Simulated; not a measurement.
# YSb: do energies and stresses tell the same story?

Method: DFT PBEsol, scalar-relativistic, plane waves, PAW.

Plane waves to 420 eV, a k mesh through Γ of 12×12×12 on the computed 2-atom cell and Gaussian smearing (0.10 eV); no spin polarisation.

Relaxed cell: Fm-3m, a = 6.117 Å, b = 6.117 Å, c = 6.117 Å, α = 90.00°, β = 90.00°, γ = 90.00°, 2 atoms in the primitive cell. Whether it is the stable form of this composition wasn't checked.

Energies at zero smearing and pressures from the stress tensor, at volumes with shape and atoms relaxed:
| V (Å³/atom) | E − E(first) (meV/atom) | P (GPa) |
| --- | --- | --- |
| 25.178 | 0.00 | 10.80 |
| 26.036 | -48.68 | 7.45 |
| 26.894 | -80.76 | 4.59 |
| 27.753 | -98.60 | 2.12 |
| 28.611 | -104.17 | 0.00 |
| 29.469 | -99.17 | -1.83 |
| 30.328 | -85.05 | -3.40 |
| 31.472 | -54.22 | -5.16 |

Task: Check P = −dE/dV between neighbouring volumes, and get the bulk modulus from the pressures alone.

Result: With 1 eV/Å³ = 160.2 GPa:
```tsv
middle V (Å³/atom)	−ΔE/ΔV (GPa)	mean P (GPa)
25.607	9.086	9.126
26.465	5.989	6.020
27.323	3.328	3.352
28.182	1.040	1.059
29.040	-0.933	-0.916
29.898	-2.634	-2.616
30.900	-4.317	-4.283
```

The two differ by 0.04 GPa at most. The mean of two end pressures misses the average over a step by about ΔV² P″/12, up to 0.04 GPa here; with that taken off 0.01 GPa remains. Around V = 28.611 Å³/atom, the two neighbours give B = −V ΔP/ΔV = 28.611 × 3.95 / 1.717 = 65.8 GPa, against B0 = 65.6 GPa from the Birch–Murnaghan fit of the energies.

Wall-clock times with 2 atoms in the input, where recorded: PBEsol single point (8 runs), 2.9 to 17 s each; PBEsol cell relaxation, 16 s. They ran on one thread of Arm Neoverse V2. Launch command: `dft run input.yaml --threads 1 --pin off --max-ram 2560MiB --backend cpu --events-out ev --progress --plain --runs-dir out`. This isn't a like-for-like benchmark. The hosts were shared with other jobs. The program was a development build.
